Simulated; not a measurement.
## BeCo: convergence with ecutrho ratio

Input of the first run (ecutrho ratio 4); the others differ in this setting and in those tied to it:

Contents of input.yaml:

```yaml
crystal:
  lattice:
    - [2.606, 0.0, 0.0]
    - [0.0, 2.606, 0.0]
    - [0.0, 0.0, 2.606]
  atoms:
    - { symbol: Co, position: [0.497077, 0.503805, 0.507968], spin: 2.0 }
    - { symbol: Be, position: [-0.00969, -0.000365, -0.01116] }
hamiltonian:
  xc: pbesol
  pseudopotentials: { kind: paw }
magnetization:
  spin_polarized: true
kpoints:
  mp_grid: { grid: [7, 7, 7] }
scf:
  occupations: { method: methfessel_paxton, width: 0.1 }
output:
  forces: true
  stress: true
  eigenvalues: true
basis:
  ecutrho_ratio: 4
```

Potentials or basis: built-in PAW.

Command:

```sh
$ dft run input.yaml --threads 2 --pin off --max-ram 5632MiB --backend cpu --events-out ev --progress --plain --runs-dir out
```

The cell isn't the ideal one: atoms moved at random, drawn with an rms of 0.05 Å.

Hardware: 2 threads of Intel(R) Xeon(R) Processor @ 2.50GHz (Skylake/Cascade Lake), on a shared host.

```
ecutrho ratio  energy less the tightest run, at zero smearing (meV/atom)  SCF cycles  CPU time (s)  peak memory (GiB)
            4                                                       0.00          14            34                0.4
            5                                                       0.00          14            35               0.41
            6                                                       0.00          14            34               0.41
            8                                                       0.00          14            35               0.41
           10                                                       0.00          14            35               0.43
           12                                                       0.00          14            36               0.43
```

Against the tightest run, the energy stays within 1 meV/atom from 4 on. The tightest run that finished is the yardstick and may itself not be fully converged.
